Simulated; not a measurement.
# Silicon, diamond under PBE: convergence with the k-point mesh

Aim: find which k-point mesh is enough for energy and pressure. The geometry was relaxed under PBE beforehand and stays fixed; 8 values are run, from 2×2×2 to 14×14×14. Wanted are the values from which on the energy stays within 10 and 1 meV/atom, and the pressure within 0.5 GPa, of the last run. Within the series other settings stay, but some runs also write fields, which adds to their time. Spin polarisation is left out.

Program: an electronic-structure code. Level of theory: DFT PBE, plane waves with PAW, scalar-relativistic. These are calculated values, not measurements.

1 further run of the same task is left out (set aside as unsound or not needed).

**What is known from experiment.**

Silicon, diamond-cubic phase (Si-I, Fd-3m): measured properties

Q: What are the lattice dimensions?
A: X-ray diffraction at room temperature on 99.999% pure silicon compressed in helium gives a zero-pressure volume of 20.021 ± 0.001 Å³ per atom from a Vinet fit [2]. A Birch–Murnaghan fit to the same data gives about 0.01 Å³ less [2], so the choice of equation outweighs the quoted error. EXAFS on a reference crystal gives a Si–Si distance of 2.355 ± 0.003 Å [8]. A static calculation omits zero-point expansion, which enlarges the volume by roughly 0.5%; thermal expansion up to room temperature adds much less.

Q: How stiff is the crystal?
A: Phonon imaging of an undoped [100] platelet at ambient conditions gives C₁₁ = 165.7, C₁₂ = 63.9 and C₄₄ = 79.5 GPa, from a fit that leaves out the undetected fast transverse mode [6]. At 7.75 GPa the constants are 196.9, 104 and 80 GPa [6]. The ambient set implies a bulk modulus near 98 GPa, the usual value. The Vinet fit gives 101.5 ± 0.3 GPa with a pressure derivative of 3.43 ± 0.05 [2]; this derivative is unusually low (about 4.2 is usual), and since the two parameters are correlated, they are best used together. For the third-order combination C₁₁₁ + 2C₁₁₂, phonon imaging gives −1860 GPa, beside −1854 and −1729 GPa quoted from earlier experiments [6].

Q: What is the band gap?
A: The indirect optical gap is 1.1230 ± 0.0023 eV at 293 K, measured by transmittance on a non-irradiated, high-resistivity phosphorus-doped crystal [1]. It is the intercept of a straight line fitted to the square root of the absorption coefficient between 1.2 and 1.3 eV [1], so it still contains phonon and exciton energies. Electron–phonon coupling places the gap below that of a static lattice: zero-point motion lowers it by roughly 0.06 eV, and warming to room temperature by roughly another 0.05 eV.

Q: What other spectroscopic values are there?
A: Second-derivative ellipsometry at room temperature places the E₁ and E₂ critical points at 3.4 and 4.3 eV; the silicon wafer lay under a suboxide layer, and the source assigns both features to the wafer [4]. The refractive index, derived from reflectance, is 3.476 ± 0.014 at 1543 nm and 3.441 ± 0.025 at 2140 nm [3]. At 2504 and 3011 nm it is 3.31 and 3.30, each ± 0.16 [3]; this apparent drop lies within the error and should not be read as dispersion. The Raman line of a silicon substrate beneath ReS₂ lies at 520.7 cm⁻¹ at room temperature [5]. In photoemission from clean p-type Si(100), the Si 2p level lies 98.90 ± 0.05 eV below the valence-band edge, which was found by linear extrapolation [7].

Q: Up to what pressure does this phase persist?
A: On compression in helium at room temperature, diffraction peaks of the β-tin and Imma phases appear at 13.1 GPa, alongside those of the diamond phase [2]. This is an onset on loading, and the equilibrium transition pressure may be lower.

Sources

[1] "Influence of radiation damage on the absorption of near-infrared light in silicon" (2019, arXiv:1905.03874)
[2] "Quasi-hydrostatic equation of state of silicon up to 1 megabar at ambient temperature" (2019, doi:10.1038/s41598-019-51931-1)
[3] "Tunable Optical Coherence Tomography in the Infrared Range Using Visible Photons" (2017, arXiv:1710.02343)
[4] "Investigation of physical and electrical properties of a suboxide layer at Si/Si-hexafluoride interface" (2024, doi:10.1038/s41598-024-63377-1)
[5] "Raman vibrational spectra of bulk to monolayer ReS2 with lower symmetry" (2015, arXiv:1502.02835)
[6] "Equation of State, Stability, Anisotropy and Nonlinear Elasticity of Diamond-Cubic (ZB) Silicon by Phonon Imaging at High Pressure" (2010, arXiv:1007.2730)
[7] "Effects of Annealing Ambient on the Characteristics of LaAlO3 Films Grown by Atomic Layer Deposition" (2017, doi:10.1186/s11671-017-1889-z)
[8] "High resolution scanning tunnelling microscopy and extended x-ray-absorption fine structure study of the (533) silicide structure on Cu(001)" (2013, arXiv:1308.2076)

The runs below aren't set against these values.

### Step 1. The structure to begin with

Symmetry: Fd-3m, No. 227, cubic system. The conventional cell has a = 5.471 Å, b = 5.471 Å, c = 5.471 Å, α = 90.00°, β = 90.00°, γ = 90.00°. Si (site symmetry -43m) is surrounded by 4 Si at 2.37 Å.

As a file:

```cif
data_structure
_symmetry_space_group_name_H-M 'P 1'
_symmetry_Int_Tables_number 1
_cell_length_a 3.8686
_cell_length_b 3.8686
_cell_length_c 3.8686
_cell_angle_alpha 60.000
_cell_angle_beta 60.000
_cell_angle_gamma 60.000
_cell_volume 40.94
loop_
_atom_site_label
_atom_site_type_symbol
_atom_site_fract_x
_atom_site_fract_y
_atom_site_fract_z
_atom_site_occupancy
Si1 Si 0.50000 0.50000 0.50000 1
Si2 Si 0.75000 0.75000 0.75000 1
```

### Step 2. k-mesh 2×2×2

The run at 2×2×2.

The input, input.yaml:

```yaml
crystal:
  lattice:
    - [0.0, 2.7354874751, 2.7354874751]
    - [2.7354874751, 0.0, 2.7354874751]
    - [2.7354874751, 2.7354874751, 0.0]
  atoms:
    - { symbol: Si, position: [0.5, 0.5, 0.5] }
    - { symbol: Si, position: [0.75, 0.75, 0.75] }
hamiltonian:
  xc: pbe
  pseudopotentials:
    kind: paw
    paw:
      Si: "pseudopotentials/Si.paw"
basis:
  ecutwfc: 420
  fft_grid_basis: typed
kpoints:
  mp_grid: { grid: [2, 2, 2], shift: [0, 0, 0] }
magnetization:
  spin_polarized: false
scf:
  occupations: { method: fermi_dirac, width: 0.05 }
  lower_state_search: "off"
output:
  stress: true
```

The run is started by

```
dft run input.yaml --threads 1 --pin off --max-ram 3584MiB --backend cpu --events-out ev --progress --plain --runs-dir out
```

Log, shortened:

```text
[...]
Pseudopotentials: kind: paw
Pseudopotential: Si, paw, valence charge 4, recommended cutoff 420 eV (normal), <dir>
Functional definition: PBE
[...]
Crystal: 2 atoms, lattice volume = 40.939 Å³
Basis set: ecut = 420 eV, 821 PW (Γ)
Bands: 8, of which v1, the nominal top of the filled ones, is band 4 counted from 1 (3 counted from 0)
Symmetry: 48 space group operations
Space group: Fd-3m (ITA 227), of the structure as read, at distance tolerance 3.4e-5 Å
k-points: 3 of 8
[...]
SCF iter   1: F=—  HF=-1269.137161 eV  |F-HF|=—  |Δ(HF+E_count)|=         —  Δρ=1.51e-2  dr2=1.21e-1  ethr=1.77e-3  ⟨swp⟩=5.7  Hψ=207  notcnv=0
[...]
SCF iter   6: F=-1269.108024 eV  HF=-1269.108024 eV  |F-HF|=1.48e-11  |Δ(HF+E_count)|=   2.38e-8  Δρ=4.98e-7  dr2=8.31e-11  ethr=3.77e-10  ⟨swp⟩=2.3  Hψ=87  notcnv=0
[...]
SCF converged after 6 iterations
Free energy (F): -1269.108024 eV
[...]
E sigma→0 (E₀):  -1269.107394 eV
Entropy (-TS):   -0.001260 eV (-0.630 meV/atom)
Fermi energy:    6.602795 eV
[...]
--- Stress (GPa, compression-positive) ---
        7.360943       0.000000      -0.000000
       -0.000000       7.360943       0.000000
        0.000000       0.000000       7.360943
  P = ⅓ Tr σ = 7.3609 GPa (73.609 kbar)
```

Run time: 0.49 s. Hardware: 1 thread of Intel Xeon Platinum 8259CL at 2.50GHz (Skylake/Cascade Lake), shared host; peak memory 0.44 GiB.

### Step 3. k-mesh 3×3×3

The run at 3×3×3.

input.yaml: that of step 2 with these lines changed.

```diff
@@ -18,3 +18,3 @@
 kpoints:
-  mp_grid: { grid: [2, 2, 2], shift: [0, 0, 0] }
+  mp_grid: { grid: [3, 3, 3], shift: [0, 0, 0] }
 magnetization:
@@ -26 +26,5 @@
   stress: true
+  write_density: true
+  write_potential: true
+  elf: true
+  volumetric_format: npy
```

The run is started by

```
dft run input.yaml --threads 1 --pin off --max-ram 3584MiB --backend cpu --events-out ev --progress --plain --runs-dir out
```

Log, shortened:

```text
[...]
[... 3 set-up lines as earlier in the session ...]
[...]
Crystal: 2 atoms, lattice volume = 40.939 Å³
Basis set: ecut = 420 eV, 821 PW (Γ)
Bands: 8, of which v1, the nominal top of the filled ones, is band 4 counted from 1 (3 counted from 0)
[... 2 set-up lines as earlier in the session ...]
k-points: 4 of 27
[...]
SCF iter   1: F=—  HF=-1271.015437 eV  |F-HF|=—  |Δ(HF+E_count)|=         —  Δρ=4.67e-3  dr2=1.31e-2  ethr=1.77e-3  ⟨swp⟩=5.5  Hψ=272  notcnv=0
[...]
SCF iter   6: F=-1271.012696 eV  HF=-1271.012696 eV  |F-HF|=4.55e-13  |Δ(HF+E_count)|=   3.83e-9  Δρ=2.70e-7  dr2=1.50e-11  ethr=5.72e-11  ⟨swp⟩=5.0  Hψ=151  notcnv=0
[...]
SCF converged after 6 iterations
Free energy (F): -1271.012696 eV
[...]
E sigma→0 (E₀):  -1271.012600 eV
Entropy (-TS):   -0.000192 eV (-0.096 meV/atom)
Fermi energy:    6.448512 eV
[...]
--- Stress (GPa, compression-positive) ---
        1.807797       0.000000       0.000000
        0.000000       1.807797      -0.000000
       -0.000000       0.000000       1.807797
  P = ⅓ Tr σ = 1.8078 GPa (18.078 kbar)
--- Band table (eV) ---
  k-point 0: bands = ["-5.7245", "6.1057", "6.1057", "6.1057", "8.6133", "8.6133", "8.6133", "9.2248"]
[...]
```

Run time: 0.57 s. Hardware: 1 thread of Intel Xeon Platinum 8259CL at 2.50GHz (Skylake/Cascade Lake), shared host; peak memory 0.44 GiB.

### Step 4. k-mesh 4×4×4

The run at 4×4×4.

input.yaml: that of step 3 with these lines changed.

```diff
@@ -18,3 +18,3 @@
 kpoints:
-  mp_grid: { grid: [3, 3, 3], shift: [0, 0, 0] }
+  mp_grid: { grid: [4, 4, 4], shift: [0, 0, 0] }
 magnetization:
```

The run is started by

```
dft run input.yaml --threads 1 --pin off --max-ram 3584MiB --backend cpu --events-out ev --progress --plain --runs-dir out
```

Log, shortened:

```text
[...]
[... 3 set-up lines as earlier in the session ...]
[...]
Crystal: 2 atoms, lattice volume = 40.939 Å³
Basis set: ecut = 420 eV, 821 PW (Γ)
Bands: 8, of which v1, the nominal top of the filled ones, is band 4 counted from 1 (3 counted from 0)
[... 2 set-up lines as earlier in the session ...]
k-points: 8 of 64
[...]
SCF iter   1: F=—  HF=-1271.435679 eV  |F-HF|=—  |Δ(HF+E_count)|=         —  Δρ=1.47e-3  dr2=1.46e-3  ethr=1.77e-3  ⟨swp⟩=5.8  Hψ=549  notcnv=0
[...]
SCF iter   6: F=-1271.435596 eV  HF=-1271.435596 eV  |F-HF|=7.16e-11  |Δ(HF+E_count)|=   1.03e-8  Δρ=3.34e-7  dr2=2.90e-11  ethr=4.69e-11  ⟨swp⟩=5.0  Hψ=310  notcnv=0
[...]
SCF converged after 6 iterations
Free energy (F): -1271.435596 eV
[...]
E sigma→0 (E₀):  -1271.435560 eV
Entropy (-TS):   -0.000071 eV (-0.035 meV/atom)
Fermi energy:    6.392436 eV
[...]
--- Stress (GPa, compression-positive) ---
        0.537612      -0.000000      -0.000000
       -0.000000       0.537612       0.000000
        0.000000      -0.000000       0.537612
  P = ⅓ Tr σ = 0.5376 GPa (5.376 kbar)
--- Band table (eV; the first three rows and the last of 8) ---
  k-point 0: bands = ["-5.7764", "6.0421", "6.0421", "6.0421", "8.5758", "8.5758", "8.5758", "9.1562"]
[...]
```

Wall time 0.77 s (1 thread of Intel Xeon Platinum 8259CL at 2.50GHz (Skylake/Cascade Lake), shared host); peak memory 0.45 GiB.

### Step 5. k-mesh 5×5×5

The run at 5×5×5.

input.yaml: that of step 4 with these lines changed.

```diff
@@ -18,3 +18,3 @@
 kpoints:
-  mp_grid: { grid: [4, 4, 4], shift: [0, 0, 0] }
+  mp_grid: { grid: [5, 5, 5], shift: [0, 0, 0] }
 magnetization:
@@ -26,5 +26 @@
   stress: true
-  write_density: true
-  write_potential: true
-  elf: true
-  volumetric_format: npy
```

The run is started by

```
dft run input.yaml --threads 1 --pin off --max-ram 3584MiB --backend cpu --events-out ev --progress --plain --runs-dir out
```

Log, shortened:

```text
[...]
[... 3 set-up lines as earlier in the session ...]
[...]
Crystal: 2 atoms, lattice volume = 40.939 Å³
Basis set: ecut = 420 eV, 821 PW (Γ)
Bands: 8, of which v1, the nominal top of the filled ones, is band 4 counted from 1 (3 counted from 0)
[... 2 set-up lines as earlier in the session ...]
k-points: 10 of 125
[...]
SCF iter   1: F=—  HF=-1271.556670 eV  |F-HF|=—  |Δ(HF+E_count)|=         —  Δρ=7.45e-4  dr2=1.64e-4  ethr=1.77e-3  ⟨swp⟩=6.0  Hψ=702  notcnv=0
[...]
SCF iter   6: F=-1271.556992 eV  HF=-1271.556992 eV  |F-HF|=9.30e-11  |Δ(HF+E_count)|=  4.00e-11  Δρ=1.01e-6  dr2=3.10e-10  ethr=5.40e-11  ⟨swp⟩=2.0  Hψ=243  notcnv=0
[...]
SCF converged after 6 iterations
Free energy (F): -1271.556992 eV
[...]
E sigma→0 (E₀):  -1271.556939 eV
Entropy (-TS):   -0.000107 eV (-0.054 meV/atom)
Fermi energy:    6.304933 eV
[...]
--- Stress (GPa, compression-positive) ---
        0.150107      -0.000000      -0.000000
       -0.000000       0.150107       0.000000
        0.000000      -0.000000       0.150107
  P = ⅓ Tr σ = 0.1501 GPa (1.501 kbar)
```

Run time: 0.71 s. Hardware: 1 thread of Intel Xeon Platinum 8259CL at 2.50GHz (Skylake/Cascade Lake), shared host; peak memory 0.44 GiB.

### Step 6. k-mesh 6×6×6

The run at 6×6×6.

input.yaml: that of step 5 with these lines changed.

```diff
@@ -18,3 +18,3 @@
 kpoints:
-  mp_grid: { grid: [5, 5, 5], shift: [0, 0, 0] }
+  mp_grid: { grid: [6, 6, 6], shift: [0, 0, 0] }
 magnetization:
```

The run is started by

```
dft run input.yaml --threads 1 --pin off --max-ram 3584MiB --backend cpu --events-out ev --progress --plain --runs-dir out
```

Log, shortened:

```text
[...]
[... 3 set-up lines as earlier in the session ...]
[...]
Crystal: 2 atoms, lattice volume = 40.939 Å³
Basis set: ecut = 420 eV, 821 PW (Γ)
Bands: 8, of which v1, the nominal top of the filled ones, is band 4 counted from 1 (3 counted from 0)
[... 2 set-up lines as earlier in the session ...]
k-points: 16 of 216
[...]
SCF iter   1: F=—  HF=-1271.596399 eV  |F-HF|=—  |Δ(HF+E_count)|=         —  Δρ=9.74e-4  dr2=1.99e-4  ethr=1.77e-3  ⟨swp⟩=5.8  Hψ=1126  notcnv=0
[...]
SCF iter   6: F=-1271.596779 eV  HF=-1271.596779 eV  |F-HF|=7.28e-12  |Δ(HF+E_count)|=   1.13e-9  Δρ=4.32e-7  dr2=4.98e-11  ethr=1.48e-11  ⟨swp⟩=1.1  Hψ=395  notcnv=0
[...]
SCF converged after 6 iterations
Free energy (F): -1271.596779 eV
[...]
E sigma→0 (E₀):  -1271.596766 eV
Entropy (-TS):   -0.000026 eV (-0.013 meV/atom)
Fermi energy:    6.347702 eV
[...]
--- Stress (GPa, compression-positive) ---
        0.024836       0.000000      -0.000000
        0.000000       0.024836      -0.000000
        0.000000       0.000000       0.024836
  P = ⅓ Tr σ = 0.0248 GPa (0.248 kbar)
```

Run time: 0.79 s. Hardware: 1 thread of Intel Xeon Platinum 8259CL at 2.50GHz (Skylake/Cascade Lake), shared host; peak memory 0.44 GiB.

### Step 7. k-mesh 8×8×8

The run at 8×8×8.

input.yaml: that of step 6 with these lines changed.

```diff
@@ -18,3 +18,3 @@
 kpoints:
-  mp_grid: { grid: [6, 6, 6], shift: [0, 0, 0] }
+  mp_grid: { grid: [8, 8, 8], shift: [0, 0, 0] }
 magnetization:
```

The run is started by

```
dft run input.yaml --threads 1 --pin off --max-ram 3584MiB --backend cpu --events-out ev --progress --plain --runs-dir out
```

Log, shortened:

```text
[...]
[... 3 set-up lines as earlier in the session ...]
[...]
Crystal: 2 atoms, lattice volume = 40.939 Å³
Basis set: ecut = 420 eV, 821 PW (Γ)
Bands: 8, of which v1, the nominal top of the filled ones, is band 4 counted from 1 (3 counted from 0)
[... 2 set-up lines as earlier in the session ...]
k-points: 29 of 512
[...]
SCF iter   1: F=—  HF=-1271.616138 eV  |F-HF|=—  |Δ(HF+E_count)|=         —  Δρ=1.25e-3  dr2=4.01e-4  ethr=1.77e-3  ⟨swp⟩=6.0  Hψ=2038  notcnv=0
[...]
SCF iter   6: F=-1271.616536 eV  HF=-1271.616536 eV  |F-HF|=6.82e-13  |Δ(HF+E_count)|=  4.08e-10  Δρ=2.00e-8  dr2=1.13e-13  ethr=2.30e-12  ⟨swp⟩=1.0  Hψ=698  notcnv=0
[...]
SCF converged after 6 iterations
Free energy (F): -1271.616536 eV
[...]
E sigma→0 (E₀):  -1271.616525 eV
Entropy (-TS):   -0.000021 eV (-0.011 meV/atom)
Fermi energy:    6.304859 eV
[...]
--- Stress (GPa, compression-positive) ---
       -0.030736      -0.000000       0.000000
       -0.000000      -0.030736      -0.000000
        0.000000       0.000000      -0.030736
  P = ⅓ Tr σ = -0.0307 GPa (-0.307 kbar)
```

Wall time 1.1 s (1 thread of Intel Xeon Platinum 8259CL at 2.50GHz (Skylake/Cascade Lake), shared host); peak memory 0.46 GiB.

### Step 8. k-mesh 11×11×11

The run at 11×11×11.

input.yaml: that of step 7 with these lines changed.

```diff
@@ -18,3 +18,3 @@
 kpoints:
-  mp_grid: { grid: [8, 8, 8], shift: [0, 0, 0] }
+  mp_grid: { grid: [11, 11, 11], shift: [0, 0, 0] }
 magnetization:
```

The run is started by

```
dft run input.yaml --threads 1 --pin off --max-ram 3584MiB --backend cpu --events-out ev --progress --plain --runs-dir out
```

Log, shortened:

```text
[...]
[... 3 set-up lines as earlier in the session ...]
[...]
Crystal: 2 atoms, lattice volume = 40.939 Å³
Basis set: ecut = 420 eV, 821 PW (Γ)
Bands: 8, of which v1, the nominal top of the filled ones, is band 4 counted from 1 (3 counted from 0)
[... 2 set-up lines as earlier in the session ...]
k-points: 56 of 1331
[...]
SCF iter   1: F=—  HF=-1271.619679 eV  |F-HF|=—  |Δ(HF+E_count)|=         —  Δρ=1.32e-3  dr2=4.73e-4  ethr=1.77e-3  ⟨swp⟩=5.9  Hψ=3988  notcnv=0
[...]
SCF iter   6: F=-1271.620066 eV  HF=-1271.620066 eV  |F-HF|=1.14e-12  |Δ(HF+E_count)|=  1.29e-10  Δρ=1.29e-7  dr2=4.98e-12  ethr=1.27e-12  ⟨swp⟩=1.0  Hψ=1364  notcnv=0
[...]
SCF converged after 6 iterations
Free energy (F): -1271.620066 eV
[...]
E sigma→0 (E₀):  -1271.620059 eV
Entropy (-TS):   -0.000013 eV (-0.007 meV/atom)
Fermi energy:    6.297238 eV
[...]
--- Stress (GPa, compression-positive) ---
       -0.035720      -0.000000      -0.000000
       -0.000000      -0.035720       0.000000
       -0.000000      -0.000000      -0.035720
  P = ⅓ Tr σ = -0.0357 GPa (-0.357 kbar)
```

Wall time 2.1 s (1 thread of Intel Xeon Platinum 8259CL at 2.50GHz (Skylake/Cascade Lake), shared host); peak memory 0.48 GiB.

### Step 9. k-mesh 14×14×14

The run at 14×14×14.

input.yaml: that of step 8 with these lines changed.

```diff
@@ -18,3 +18,3 @@
 kpoints:
-  mp_grid: { grid: [11, 11, 11], shift: [0, 0, 0] }
+  mp_grid: { grid: [14, 14, 14], shift: [0, 0, 0] }
 magnetization:
```

The run is started by

```
dft run input.yaml --threads 1 --pin off --max-ram 3584MiB --backend cpu --events-out ev --progress --plain --runs-dir out
```

Log, shortened:

```text
[...]
[... 3 set-up lines as earlier in the session ...]
[...]
Crystal: 2 atoms, lattice volume = 40.939 Å³
Basis set: ecut = 420 eV, 821 PW (Γ)
Bands: 8, of which v1, the nominal top of the filled ones, is band 4 counted from 1 (3 counted from 0)
[... 2 set-up lines as earlier in the session ...]
k-points: 104 of 2744
[...]
SCF iter   1: F=—  HF=-1271.620000 eV  |F-HF|=—  |Δ(HF+E_count)|=         —  Δρ=1.33e-3  dr2=4.78e-4  ethr=1.77e-3  ⟨swp⟩=6.0  Hψ=7417  notcnv=0
[...]
SCF iter   6: F=-1271.620370 eV  HF=-1271.620370 eV  |F-HF|=9.09e-13  |Δ(HF+E_count)|=  9.39e-11  Δρ=1.59e-7  dr2=7.77e-12  ethr=1.56e-12  ⟨swp⟩=1.0  Hψ=2522  notcnv=0
[...]
SCF converged after 6 iterations
Free energy (F): -1271.620370 eV
[...]
E sigma→0 (E₀):  -1271.620365 eV
Entropy (-TS):   -0.000010 eV (-0.005 meV/atom)
Fermi energy:    6.299872 eV
[...]
--- Stress (GPa, compression-positive) ---
       -0.035065      -0.000000       0.000000
        0.000000      -0.035065      -0.000000
        0.000000       0.000000      -0.035065
  P = ⅓ Tr σ = -0.0351 GPa (-0.351 kbar)
```

Run time: 2.8 s. Hardware: 1 thread of Intel Xeon Platinum 8259CL at 2.50GHz (Skylake/Cascade Lake), shared host; peak memory 0.5 GiB.

### Step 10. Convergence table

Differences are taken from the run at 14×14×14.

```
  k-mesh  k-points  E(σ → 0) (meV/atom)  P (GPa)  SCF cycles  CPU time
   2×2×2         3              1256.49     7.36           6    0.48 s
   3×3×3         4               303.88     1.81           6    0.56 s
   4×4×4         8                92.40     0.54           6    0.76 s
   5×5×5        10                31.71     0.15           6    0.71 s
   6×6×6        16                11.80     0.02           6    0.78 s
   8×8×8        29                 1.92    -0.03           6     1.1 s
11×11×11        56                 0.15    -0.04           6     2.1 s
14×14×14       104                 0.00    -0.04           6     2.8 s
```

### Step 11. What came out

```
                                     quantity             value
E(σ → 0) stays within 10 meV/atom of 14×14×14     from 8×8×8 on
             E(σ → 0) stays within 1 meV/atom  from 11×11×11 on
                pressure stays within 0.5 GPa     from 5×5×5 on
                         pressure at 14×14×14         -0.04 GPa
              CPU time, dearest over cheapest               5.8
```

In words: At 2×2×2 the energy differs by +1256 meV/atom and the pressure by +7.4 GPa. From 11×11×11 on, the energy holds to 1 meV/atom. With a gap, the sums settle fast. The last mesh is only the yardstick of this series and isn't shown to be converged.
